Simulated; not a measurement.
K2Se:

```
Se K
1.0
     0.00000    3.83800    3.83800
     3.83800    0.00000    3.83800
     3.83800    3.83800    0.00000
Se K
1 2
Direct
  0.00000 0.00000 0.00000
  0.75000 0.75000 0.75000
  0.25000 0.25000 0.25000
```

Base run:

* Program: an electronic-structure code
* Functional: PBEsol
* Potentials or basis: all-electron LAPW, scalar-relativistic
* Cutoff: 115 eV (chosen from the basis error)
* Basis error allowed: 0.002 eV/atom
* k mesh: 6 × 6 × 6
* Occupations: fermi-dirac, width 0.05 eV
* Spin: no spin polarisation

Its results: band gap on the k mesh 2.06 eV, indirect (least direct gap 2.19 eV); pressure -0.4 GPa.

Question: The run is repeated on the same cell with these changes: functional from PBEsol to LDA. What comes out?

Answer: Band gap on the k mesh 1.90 eV, indirect (least direct gap 2.04 eV); pressure -1.5 GPa.

LDA binds more tightly than PBEsol, so the same cell stands under less pressure.

Wall time of the runs with 3 atoms in the input: LDA band structure, 6 s; PBEsol band structure, 6.1 s. They ran on 2 threads of Arm Neoverse V1. Each time covers all that its run computed. The hosts were shared with other jobs. The program was a development build.
